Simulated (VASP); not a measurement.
# TiSe2 in VASP: settings compared

The runs below take TiSe2 through single point, with LDA, PBEsol.

The COD entry that gives the cell may itself be a prediction, so a difference from it is no test against experiment.

Everything below comes from runs of VASP 6.6.1. Logs are shortened: lines on timing, memory, paths and dates and some standing lists are left out, and cuts for length are marked.

## Step 1: Starting point

The cell holds a slab with vacuum, 3 atoms: a = 3.536 Å, b = 3.536 Å, c = 21.064 Å, α = 90.00°, β = 90.00°, γ = 120.00°.

## Step 2: Single point, LDA

Input file INCAR:

```
SYSTEM = TiSe2
  PREC = Accurate
  ENCUT = 400
  EDIFF = 1E-7
  ISMEAR = 0
  SIGMA = 0.05
  LREAL = .FALSE.
  LASPH = .TRUE.
  NELM = 120
  ALGO = Normal
  ISIF = 2
  LWAVE = .FALSE.
  LCHARG = .FALSE.
  LDIPOL = .TRUE.
  IDIPOL = 3
  DIPOL = 0.5 0.5 0.500
  NBANDS = 23
  LVHAR = .TRUE.
  LVACPOTAV = .TRUE.
```

Input file KPOINTS:

```
Automatic mesh
0
G
  7 7 1
  0 0 0
```

Input file POSCAR:

```
TiSe2
1.0
    3.5360000000      0.0000000000      0.0000000000
   -1.7680000000      3.0622658300      0.0000000000
    0.0000000000      0.0000000000     21.0644416000
Se Ti
2 1
Direct
    0.6666666667      0.3333333333      0.4272603172
    0.3333333333      0.6666666667      0.5727396828
    0.0000000000      0.0000000000      0.5000000000
```

Potentials or basis: VASP PAW LDA potentials, release 64 (Se, Ti_sv).

Command:

```bash
cat potpaw_LDA.64/Se/POTCAR potpaw_LDA.64/Ti_sv/POTCAR > POTCAR
mpirun -np 1 vasp_std > vasp.out
```

OUTCAR:

```text
SYSTEM = TiSe2
   PREC = Accurate
   ENCUT = 400
   EDIFF = 1E-7
   ISMEAR = 0
   LREAL = .FALSE.
   LASPH = .TRUE.
   NELM = 120
   ISIF = 2

 Found      8 irreducible k-points:

 Following reciprocal coordinates:
            Coordinates               Weight
  0.000000  0.000000  0.000000      1.000000
  0.142857  0.000000  0.000000      6.000000
  0.285714  0.000000  0.000000      6.000000
  0.428571 -0.000000  0.000000      6.000000
  0.142857  0.142857  0.000000      6.000000
  0.285714  0.142857  0.000000     12.000000
   k-points           NKPTS =      8   k-points in BZ     NKDIM =      8   number of bands    NBANDS=     23
   number of dos      NEDOS =    301   number of ions     NIONS =      3
   total plane-waves  NPLWV =  80640
   dimension x,y,z NGX =    24 NGY =   24 NGZ =  140
   dimension x,y,z NGXF=    48 NGYF=   48 NGZF=  280
   ions per type =               2   1
   NGX,Y,Z   is equivalent  to a cutoff of  11.28, 11.28, 11.05 a.u.
   NGXF,Y,Z  is equivalent  to a cutoff of  22.57, 22.57, 22.10 a.u.
 SYSTEM =  TiSe2
   PREC   = accura    normal or accurate (medium, high low for compatibility)
   ISTART =      0    job   : 0-new  1-cont  2-samecut
   ICHARG =      2    charge: 1-file 2-atom 10-const
   ISPIN  =      1    spin polarized calculation?
   LNONCOLLINEAR =      F non collinear calculations
   LSORBIT =      F    spin-orbit coupling
   LASPH  =      T    aspherical Exc in radial PAW
   ENCUT  =  400.0 eV  29.40 Ry    5.42 a.u.   5.77  5.77 34.35*2*pi/ulx,y,z
   NELM   =    120;   NELMIN=  2; NELMDL= -5     # of ELM steps
   EDIFF  = 0.1E-06   stopping-criterion for ELM
   LREAL  =      F    real-space projection
   EDIFFG = 0.1E-05   stopping-criterion for IOM
   NSW    =      0    number of steps for IOM
   IBRION =     -1    ionic relax: 0-MD 1-quasi-New 2-CG
   NFREE  =      0    steps in history (QN), initial steepest desc. (CG)
   ISIF   =      2    stress and relaxation
   ISYM   =      2    0-nonsym 1-usesym 2-fastsym
   POTIM  = 0.5000    time-step for ionic-motion
   TEBEG  =    0.0;   TEEND  =   0.0 temperature during run
   PSTRESS=    0.0 pullay stress
   NELECT =      24.0000    total number of electrons
   NUPDOWN=      -1.0000    fix difference up-down
   EMIN   =  10.00;   EMAX   =-10.00  energy-range for DOS
   EFERMI =   0.00;   METHOD = LEGACY
   ISMEAR =     0;   SIGMA  =   0.05  broadening in eV -4-tet -1-fermi 0-gaus
   EFERMI_NEDOS =   21; number of points for ismear=-14 and -15
   IALGO  =     38    algorithm
   IMIX   =      4    mixing-type and parameters
     AMIX     =   0.40;   BMIX     =  1.00
     AMIX_MAG =   1.60;   BMIX_MAG =  1.00
  volume/ion in A,a.u.               =      76.03       513.07
  Fermi-wavevector in a.u.,A,eV,Ry     =   0.772877  1.460525  8.127282  0.597338
  Thomas-Fermi vector in A             =   1.874602
   LORBIT       =      0    0 simple, 1 ext, 2 COOP (PROOUT), +10 PAW based schemes
   GGA     = CA    functional components
   LHFCALC =     F    Hartree Fock is set to
   AEXX    =    0.0000 exact exchange contribution
   IVDW    =     0    specifies the selected vdW correction
   LEPSILON=     F    determine dielectric tensor
   LRPA    =     F    only Hartree local field effects (RPA)
 non-spin polarized calculation
 Gauss-broadening in eV      SIGMA  =   0.05
  energy-cutoff  :      400.00
  volume of cell :      228.09
 maximum number of plane-waves:      4158
 NGX is ok and might be reduce to    24
   NGX = 11   NGY = 11   NGZ = 69

 number of electron      24.0000009 magnetization

 dipolmoment           0.000000      0.000000     -0.000000 electrons x Angstroem

 Free energy of the ion-electron system (eV)
  ---------------------------------------------------
  ext. energy  EPLUGINS =         0.00000000
  ---------------------------------------------------
  free energy    TOTEN  =       -20.07174116 eV

  energy without entropy =      -20.06859295  energy(sigma->0) =      -20.07016706

 E-fermi :  -2.7005     XC(G=0):  -3.4422

 val. band max:       -3.0972825310   @ k =   0.1429   0.0000   0.0000
 cond. band min:      -2.6852740939   @ k =   0.4286  -0.0000   0.0000
 fundamental gap:      0.4120084371
 Fermi energy:        -2.7005026038

 k-point     1 :       0.0000    0.0000    0.0000
  band No.  band energies     occupation
      1     -59.5733      2.00000
      2     -36.2032      2.00000
      3     -36.1748      2.00000
      4     -36.1748      2.00000
      5     -16.3011      2.00000
      6     -15.3533      2.00000
[... 15 lines left out ...]
     22       4.2163      0.00000
     23       4.2567      0.00000

 k-point     2 :       0.1429    0.0000    0.0000
  band No.  band energies     occupation
      1     -59.5719      2.00000
      2     -36.1995      2.00000
      3     -36.1922      2.00000
      4     -36.1788      2.00000
      5     -16.0919      2.00000
      6     -15.2607      2.00000
[... 15 lines left out ...]
     22       4.5432      0.00000
     23       4.8845      0.00000

 k-point     3 :       0.2857    0.0000    0.0000
  band No.  band energies     occupation
      1     -59.5685      2.00000
      2     -36.2311      2.00000
      3     -36.1909      2.00000
      4     -36.1876      2.00000
      5     -15.5584      2.00000
      6     -15.0393      2.00000
[... 15 lines left out ...]
     22       4.8492      0.00000
     23       5.2710      0.00000

 k-point     4 :       0.4286   -0.0000    0.0000
  band No.  band energies     occupation
      1     -59.5658      2.00000
      2     -36.2620      2.00000
      3     -36.1946      2.00000
      4     -36.1841      2.00000
      5     -15.0340      2.00000
      6     -14.8483      2.00000
[... 15 lines left out ...]
     22       5.8028      0.00000
     23       6.0086      0.00000

 k-point     5 :       0.1429    0.1429    0.0000
  band No.  band energies     occupation
      1     -59.5694      2.00000
      2     -36.2178      2.00000
      3     -36.1937      2.00000
      4     -36.1873      2.00000
      5     -15.7179      2.00000
      6     -15.1028      2.00000
[... 15 lines left out ...]
     22       5.6412      0.00000
     23       5.9007      0.00000

 k-point     6 :       0.2857    0.1429    0.0000
  band No.  band energies     occupation
      1     -59.5663      2.00000
      2     -36.2476      2.00000
      3     -36.2008      2.00000
      4     -36.1856      2.00000
      5     -15.1689      2.00000
      6     -14.8918      2.00000
[... 15 lines left out ...]
     22       5.5496      0.00000
     23       5.9331      0.00000

 [... further k-points ...]
[... 5 lines left out ...]
  --------------------------------------------------------------------------------------
  -------------------------------------------------------------------------------------
  Total       -2.1466149     -2.1466149     -1.1548751      0.0000000      0.0000000      0.0000000
  in kB      -15.0785513    -15.0785513     -8.1122348      0.0000000      0.0000000      0.0000000
  external PRESSURE =     -12.7564458 kB  Pullay stress =       0.0000000 kB

 VOLUME and BASIS-vectors are now :
 -----------------------------------------------------------------------------
  energy-cutoff  :      400.00
  volume of cell :      228.09
      direct lattice vectors                 reciprocal lattice vectors
     3.536000000  0.000000000  0.000000000     0.282805430  0.163277791  0.000000000
    -1.768000000  3.062265830  0.000000000     0.000000000  0.326555582  0.000000000
     0.000000000  0.000000000 21.064441600     0.000000000  0.000000000  0.047473369

 POSITION                                       TOTAL-FORCE (eV/Angst)
 -----------------------------------------------------------------------------------
      1.76800      1.02076      9.00000         0.000000     -0.000000      0.349378
     -0.00000      2.04151     12.06444        -0.000000      0.000000     -0.349378
      0.00000      0.00000     10.53222         0.000000      0.000000      0.000000
 -----------------------------------------------------------------------------------
    total drift:                                0.000000     -0.000000     -0.000000

  FREE ENERGIE OF THE ION-ELECTRON SYSTEM (eV)
  ---------------------------------------------------
  free  energy   TOTEN  =       -20.0717411649 eV

  energy  without entropy=      -20.0685929543  energy(sigma->0) =      -20.07016706

 vacuum level on the upper side and lower side of the slab         2.934         2.934
```

Wall time 46 s (1 thread of AMD EPYC 7R13 (Zen 3), shared host); peak memory 0.18 GiB.

The run converged, but some of its settings lie outside the range that counts as converged, so its numbers aren't taken as properties of the slab.

What came out:

* Free energy: -20.0717 eV
* Largest force: 0.349 eV/Å
* Band gap on the k mesh: none (metal or under the smearing width)
* Work function of the upper face: 5.63 eV
* Work function of the lower face: 5.63 eV

## Step 3: Single point, LDA

This run uses another cell than the first one, of 65.20 Å³/atom, 0.858 times its volume.

INCAR is that of step 2.

Input file KPOINTS:

```
Automatic mesh
0
G
  9 9 1
  0 0 0
```

Input file POSCAR:

```
TiSe2
1.0
    3.5360000000      0.0000000000      0.0000000000
   -1.7680000000      3.0622658300      0.0000000000
    0.0000000000      0.0000000000     18.0644416000
Se Ti
2 1
Direct
    0.6666666667      0.3333333333      0.4151802843
    0.3333333333      0.6666666667      0.5848197157
    0.0000000000      0.0000000000      0.5000000000
```

Potentials or basis: VASP PAW LDA potentials, release 64 (Se, Ti_sv).

Command:

```bash
cat potpaw_LDA.64/Se/POTCAR potpaw_LDA.64/Ti_sv/POTCAR > POTCAR
mpirun -np 1 vasp_std > vasp.out
```

OUTCAR:

```text
SYSTEM = TiSe2
   PREC = Accurate
   ENCUT = 400
   EDIFF = 1E-7
   ISMEAR = 0
   LREAL = .FALSE.
   LASPH = .TRUE.
   NELM = 120
   ISIF = 2

 Found     12 irreducible k-points:

 Following reciprocal coordinates:
            Coordinates               Weight
  0.000000  0.000000  0.000000      1.000000
  0.111111  0.000000  0.000000      6.000000
  0.222222  0.000000  0.000000      6.000000
  0.333333 -0.000000  0.000000      6.000000
  0.444444  0.000000  0.000000      6.000000
  0.111111  0.111111  0.000000      6.000000
   k-points           NKPTS =     12   k-points in BZ     NKDIM =     12   number of bands    NBANDS=     23
   number of dos      NEDOS =    301   number of ions     NIONS =      3
   total plane-waves  NPLWV =  69120
   dimension x,y,z NGX =    24 NGY =   24 NGZ =  120
   dimension x,y,z NGXF=    48 NGYF=   48 NGZF=  240
   ions per type =               2   1
   NGX,Y,Z   is equivalent  to a cutoff of  11.28, 11.28, 11.04 a.u.
   NGXF,Y,Z  is equivalent  to a cutoff of  22.57, 22.57, 22.09 a.u.
 SYSTEM =  TiSe2
   PREC   = accura    normal or accurate (medium, high low for compatibility)
   ISTART =      0    job   : 0-new  1-cont  2-samecut
   ICHARG =      2    charge: 1-file 2-atom 10-const
   ISPIN  =      1    spin polarized calculation?
   LNONCOLLINEAR =      F non collinear calculations
   LSORBIT =      F    spin-orbit coupling
   LASPH  =      T    aspherical Exc in radial PAW
[... 55 lines left out ...]

 E-fermi :  -2.2242     XC(G=0):  -4.0084

 val. band max:       -2.4259879933   @ k =   0.1111   0.0000   0.0000
 cond. band min:      -2.2089915002   @ k =   0.4444   0.0000   0.0000
 fundamental gap:      0.2169964931
 Fermi energy:        -2.2242250363

 k-point     1 :       0.0000    0.0000    0.0000
  band No.  band energies     occupation
      1     -59.0889      2.00000
      2     -35.7184      2.00000
      3     -35.6901      2.00000
      4     -35.6901      2.00000
      5     -15.8086      2.00000
      6     -14.8606      2.00000
[... 145 lines left out ...]
     22       5.8832      0.00000
     23       6.2446      0.00000

 [... further k-points ...]
[... 5 lines left out ...]
  --------------------------------------------------------------------------------------
  -------------------------------------------------------------------------------------
  Total       -2.1040465     -2.1040465     -1.2103750      0.0000000     -0.0000000      0.0000000
  in kB      -17.2340058    -17.2340058     -9.9140438      0.0000000     -0.0000000      0.0000000
  external PRESSURE =     -14.7940184 kB  Pullay stress =       0.0000000 kB

 VOLUME and BASIS-vectors are now :
 -----------------------------------------------------------------------------
  energy-cutoff  :      400.00
  volume of cell :      195.60
      direct lattice vectors                 reciprocal lattice vectors
     3.536000000  0.000000000  0.000000000     0.282805430  0.163277791  0.000000000
    -1.768000000  3.062265830  0.000000000     0.000000000  0.326555582  0.000000000
     0.000000000  0.000000000 18.064441600     0.000000000  0.000000000  0.055357371

 POSITION                                       TOTAL-FORCE (eV/Angst)
 -----------------------------------------------------------------------------------
      1.76800      1.02076      7.50000        -0.000000     -0.000000      0.367944
     -0.00000      2.04151     10.56444         0.000000      0.000000     -0.367944
      0.00000      0.00000      9.03222         0.000000      0.000000      0.000000
 -----------------------------------------------------------------------------------
    total drift:                                0.000000     -0.000000      0.000000

  FREE ENERGIE OF THE ION-ELECTRON SYSTEM (eV)
  ---------------------------------------------------
  free  energy   TOTEN  =       -20.0743964061 eV

  energy  without entropy=      -20.0724909356  energy(sigma->0) =      -20.07344367

 vacuum level on the upper side and lower side of the slab         3.420         3.420
```

stdout:

```text
POSCAR found type information on POSCAR SeTi
 POSCAR found :  2 types and       3 ions
 scaLAPACK will be used
 LDA part: xc-table for (Slater(with rela. corr.)+CA(PZ))
 , standard interpolation
 POSCAR, INCAR and KPOINTS ok, starting setup
 FFT: planning ... GRIDC
 FFT: planning ... GRID_SOFT
 FFT: planning ... GRID
 WAVECAR not read
 entering main loop
 -----------------------------------------------------------------------------
|                                                                             |
|           W    W    AA    RRRRR   N    N  II  N    N   GGGG   !!!           |
|           W    W   A  A   R    R  NN   N  II  NN   N  G    G  !!!           |
|           W    W  A    A  R    R  N N  N  II  N N  N  G       !!!           |
|           W WW W  AAAAAA  RRRRR   N  N N  II  N  N N  G  GGG   !            |
|           WW  WW  A    A  R   R   N   NN  II  N   NN  G    G                |
|           W    W  A    A  R    R  N    N  II  N    N   GGGG   !!!           |
|                                                                             |
|     Did not find any points to average over, which means that no vacuum     |
|     field-free region was found. Please increase the size of  your cell     |
|     in the dimension of the dipole correction to obtain accurate            |
|     workfunction values.                                                    |
|                                                                             |
 -----------------------------------------------------------------------------
```

It took 51 s on 1 thread of AMD EPYC 7R13 (Zen 3), shared host; peak memory 0.17 GiB.

These settings aren't checked as converged: the numbers below hold their error.

Results:

```yaml
Free_energy: -20.0744 eV
Largest_force: 0.368 eV/Å
Band_gap_on_the_k_mesh: none (metal or under the smearing width)
Work_function_of_the_upper_face: 5.64 eV
Work_function_of_the_lower_face: 5.64 eV
```

## Step 4: Single point, PBEsol

This run uses another cell than the first one, of 21.67 Å³/atom, 0.285 times its volume.

Input file INCAR:

```
ALGO = Normal
EDIFF = 1E-7
ENCUT = 550
GGA = PS
ISIF = 2
ISMEAR = 0
LASPH = True
LCHARG = False
LREAL = False
LWAVE = False
NELM = 80
PREC = Accurate
SIGMA = 0.05
```

Input file KPOINTS:

```
k-points
0
Gamma
  9 9 5
```

Input file POSCAR:

```
TiSe2
3.536
    1.000000000000      0.000000000000      0.000000000000
   -0.500000000000      0.866025403790      0.000000000000
    0.000000000000      0.000000000000      1.697963800905
Se Ti
2 1
Direct
    0.6666666667      0.3333333333      0.7448000000
    0.3333333333      0.6666666667      0.2552000000
    0.0000000000      0.0000000000      0.0000000000
```

Potentials or basis: VASP PAW PBE potentials, release 64 (Se_GW, Ti_sv_GW).

Command:

```bash
cat potpaw_PBE.64/Se_GW/POTCAR potpaw_PBE.64/Ti_sv_GW/POTCAR > POTCAR
mpirun -np 1 vasp_std > vasp.out
```

Wall time 35 s (1 thread of Intel Xeon 6975P-C (Granite Rapids), shared host); peak memory 0.24 GiB.

The run converged. Its results:

* Free energy: -21.6905 eV
* Pressure: -2.6 GPa
* Largest force: 0.084 eV/Å
* Band gap on the k mesh: none (metal or under the smearing width)

Forces in eV/Å, atoms in the order of the input:
```
Se   0.000  0.000  0.084
Se   0.000  0.000 -0.084
Ti   0.000  0.000  0.000
```

Stress tensor (GPa, compression positive):
```
-3.06  0.00  0.00
 0.00 -3.06  0.00
 0.00  0.00 -1.67
```

Levels at points of the mesh, in eV from the Fermi level:
| k point | band 8 | band 9 | band 10 | band 11 | band 12 | band 13 | band 14 | band 15 | band 16 |
| --- | --- | --- | --- | --- | --- | --- | --- | --- | --- |
| (0.00, 0.00, 0.00) | -2.31 | -2.31 | 0.20 | 0.45 | 0.45 | 0.49 | 0.49 | 0.63 | 3.35 |

Caveat: the PAW data sets were made with another functional, which shifts forces and pressure a little; this functional lacks dispersion, which binds the layers, so the pressure and a relaxed spacing across them are unreliable.

## Step 5: For comparison

An earlier run on the cell as given: functional PBE; potentials or basis VASP PAW PBE potentials, release 64 (Se, Ti_sv); cutoff 520 eV; k mesh 9 × 9 × 5; occupations fermi-dirac, width 0.05 eV; no spin polarisation.

- Pressure: 1.6 GPa
- Largest force: 0.089 eV/Å
- Band gap on the k mesh: none (metal or under the smearing width)
